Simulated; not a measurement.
# Calculated electric field gradients for LiC12

The cell is a Materials Project structure (computed, not necessarily an observed phase).

Space group P6/mmm (No. 191); a = 4.2791, c = 7.0270 Å, γ = 120.00°.

```csv
site,Wyckoff,site symmetry,x,y,z
Li,1a,6/mmm,0.0000,0.0000,0.0000
C,12n,..m,0.6668,0.6668,0.7355
```

One atom of each set is listed.

Computed with an electronic-structure code: DFT, PBE, plane waves and PAW, scalar-relativistic, 420 eV cutoff, Γ-centred 8×8×5 k-points, Fermi–Dirac smearing 0.05 eV.

Conventions: |V_zz| ≥ |V_yy| ≥ |V_xx|, η = (V_xx − V_yy)/V_zz, C_Q = eQV_zz/h.

6Li: I = 1, Q = -0.8080 mb. Nuclear quadrupole moments: year-2017 set (Pyykkö).

| site | atoms | first shell | V_xx, V_yy, V_zz (10²¹ V/m²) | η | C_Q (MHz) |
| --- | --- | --- | --- | --- | --- |
| Li | 1 | 12 C at 2.34 Å | -0.033, -0.033, 0.067 | 0.00 | -0.001 |
| C | 12 | 3 C at 1.43 Å; also 1 Li at 2.34 Å | -0.81, -0.83, 1.64 | 0.01 | – |

An axis of threefold or higher order runs through Li, so V_zz lies along it and η is zero. At C V_zz stands upright on the plane through its three neighbours (within 5°).

C has no stable isotope with a ground-state quadrupole moment in the table, so no C_Q is given.

At this cell the principal stresses reach 5 GPa in size with PBE, which can matter for small gradients. The run finds no gap above 0.1 eV (a metal, or nearly one), so the gradients can move by 10 % or more with the k-mesh. With these PAW files V_zz is typically within 2 to 3 % of all-electron values, but misses above 10 % occur on Li.

The run took 5.9 s of wall time (5.9 s of CPU time) and 0.55 GiB at its peak, on 1 thread of Intel Xeon Platinum 8559C (Emerald Rapids) (x86_64; 32 cores open to the job, memory cap 2.5 GiB, no GPU), a shared host with a load of 0.3 a core.
